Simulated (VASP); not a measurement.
BaTe2: single point with PBE

BaTe2:

```
CELL_PARAMETERS angstrom
2.33002 -4.76233 0.00000
2.33002 4.76233 0.00000
0.00000 0.00000 4.40552
ATOMIC_POSITIONS crystal
Ba 0.00000 0.00000 0.00000
Te 0.40385 0.59615 0.50000
Te 0.59615 0.40385 0.50000
```

The cell comes from a database or a generator and needn't be the stable form of this composition.

The cell isn't the ideal one: O replaced by Te, lengths x 1.249, strained and moved within the space group.

```json
{"Program": "VASP 6.6.1", "Task": "single point", "Functional": "PBE", "Potentials or basis": "VASP PAW PBE potentials, release 64 (Ba_sv, Te)", "Cutoff": "520 eV", "k mesh": "10 × 10 × 10", "Occupations": "gaussian, width 0.1 eV", "Spin": "no spin polarisation"}
```

```json
{"Pressure": "63.0 GPa", "Largest force": "57.445 eV/Å", "Band gap on the k mesh": "none (metal or under the smearing width)"}
```

Forces on the atoms (eV/Å):
```
Ba    0.000   0.000   0.000
Te    0.000  57.445   0.000
Te    0.000 -57.445   0.000
```

Stress tensor (GPa, compression positive):
```
  7.65   0.00   0.00
  0.00 175.43   0.00
  0.00   0.00   6.06
```

Levels at points of the mesh, in eV from the Fermi level:
| k point | band 8 | band 9 | band 10 | band 11 | band 12 | band 13 | band 14 | band 15 |
| --- | --- | --- | --- | --- | --- | --- | --- | --- |
| (0.00, 0.00, 0.00) | -5.27 | -5.07 | -1.60 | -0.97 | 0.23 | 1.47 | 1.71 | 2.84 |
| (0.50, 0.00, 0.00) | -6.10 | -4.30 | -0.24 | 0.26 | 1.73 | 2.28 | 2.80 | 2.82 |
| (0.50, 0.50, 0.00) | -5.10 | -2.55 | -1.01 | -0.85 | -0.09 | 1.35 | 1.46 | 3.52 |
| (0.00, 0.00, 0.50) | -6.21 | -5.03 | -0.75 | -0.59 | 0.62 | 1.57 | 2.11 | 3.35 |
| (0.50, 0.00, 0.50) | -5.32 | -4.26 | -2.39 | -1.17 | 2.67 | 2.99 | 3.09 | 3.59 |
| (0.50, 0.50, 0.50) | -6.54 | -2.23 | -1.87 | 0.86 | 2.89 | 3.11 | 3.18 | 3.44 |

It took 2.8 min on 1 thread of Intel(R) Xeon(R) 6975P-C (Granite Rapids) (shared host), peak memory 0.48 GiB.

Caveat: the cell as given lies far from equilibrium; so large a pressure means that the cell lies far from this level's equilibrium, or that cutoff or potentials fall short; forces of over 1 eV/Å show positions far from the minimum, so gaps and moduli don't describe the material at rest. Spin-orbit coupling is left out, which matters for the levels of Ba, Te.
